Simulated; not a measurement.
Crystal: SrMn2As2.

```
Sr As Mn
1.0
     4.07631    0.00000    0.00000
    -2.03815    3.53019    0.00000
     0.00000    0.00000    7.35147
Sr As Mn
1 2 2
Direct
  0.00000 0.00000 0.00000
  0.33333 0.66667 0.28204
  0.66667 0.33333 0.71796
  0.33333 0.66667 0.61232
  0.66667 0.33333 0.38768
```

The cell is a database's computed one.

Base run:

```yaml
Program: an electronic-structure code
Functional: PBEsol
Potentials_or_basis: built-in PAW
Cutoff: "420 eV (not typed: the program's choice for these potentials)"
k_mesh: 6 × 6 × 3
Occupations: fermi-dirac, width 0.05 eV
Spin: collinear spin, ferromagnetic start
Starting_moments: "[0.0, 0.0, 0.0, 1.0, 1.0] μB"
Fixed_moment: 2 μB
```

Its results: pressure -10.5 GPa; site moments Sr -0.05; As -0.08; Mn +1.15 μB; largest force 1.312 eV/Å.

Question: The run is repeated on the same cell with these changes: fixed moment from 2 μB to 12 μB; moments at the start from [0.0, 0.0, 0.0, 1.0, 1.0] to [0.0, 0.0, 0.0, 6.0, 6.0]. What comes out?

Answer: Pressure 14.9 GPa; site moments Sr +0.34; As +0.32; Mn +4.10 μB; largest force 1.609 eV/Å.

Caveats: the total moment is fixed, so each spin has its own Fermi level; only a ferromagnetic start was run, and an antiferromagnetic order may lie lower in energy; the PAW data sets come from PBE, with cores solved anew for the run's functional, which leaves a small shift of forces and pressure; forces of over 1 eV/Å show positions far from the minimum, so gaps and moduli don't describe the material at rest; the thresholds are loose for stress.

Run times: two timed runs behind this (PBEsol single point; inputs of 5 atoms) needed 12 s of wall time each, on one thread of Intel Xeon at 2.3 GHz. Launch command: `dft run input.yaml --threads 1 --pin off --max-ram 3584MiB --backend cpu --events-out ev --progress --plain --runs-dir out`. The hosts were shared, and the program was a development build.
